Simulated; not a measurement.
Stress against strain in MgRh

```yaml
crystal:
  lattice:
    - [3.09920, 0.00000, 0.00000]
    - [0.00000, 3.09920, 0.00000]
    - [0.00000, 0.00000, 3.09920]
  atoms:
    - { symbol: Mg, position: [0.00000, 0.00000, 0.00000] }
    - { symbol: Rh, position: [0.50000, 0.50000, 0.50000] }
```

Atom numbers follow the list: Mg1, Rh2.

The geometry is COD entry 1539836, unchecked; take it as a test cell.

Spin polarisation is left out, and whether a magnetic state lies lower isn't shown here.

These are results of DFT, LDA, all-electron LAPW, scalar-relativistic, not measurements.

Settings: a Γ-centred 13×13×13 k mesh, Fermi–Dirac smearing of 0.05 eV, basis error target 0.25 meV/atom, no spin polarisation.

The strain is applied along the Cartesian axes of the cell as listed (the other components stay zero). Fractional coordinates are held (clamped ions).

σ is the change of stress from the unstrained cell, whose pressure is -6.24 GPa (positive in compression); in σ tension is positive, so slopes are stress–strain coefficients at that pressure. In a metal the k mesh adds noise.

Only quantities that a quadratic follows smoothly over the whole series are listed; rougher ones are left out.

| εxx = εyy | σzz (GPa) | σxx (GPa) |
| --- | --- | --- |
| -0.0200 | -3.80 | -5.55 |
| 0.0000 | 0.00 | 0.00 |
| 0.0100 | 1.58 | 2.36 |
| 0.0200 | 2.98 | 4.47 |

Task: Fit the series and read off the stiffness at zero strain.

Result: Least-squares fits y = p0 + p1 x + p2 x² to the rows give σzz (GPa): p1 = 169, p2 = -1000; σxx (GPa): p1 = 250, p2 = -1300. So 2 C12 = 169 GPa and C11 + C12 = 250 GPa.

Task: One run, at εxx = εyy = -0.0100, is withheld. Predict its row.

Result: The fits give -1.80, -2.64; the run gave -1.79, -2.63.

Timing: 5 timed runs behind this (inputs of 2 atoms) needed 30 to 31 s of wall time each (median 30 s), on one thread of Arm Neoverse V1 or Intel Xeon Platinum 8488C (Sapphire Rapids). Launch command: `dft run input.yaml --threads 1 --pin off --max-ram 3072MiB --backend cpu --events-out ev --progress --plain --runs-dir out`. The hosts were shared, so the times are rough. The program was a development build.
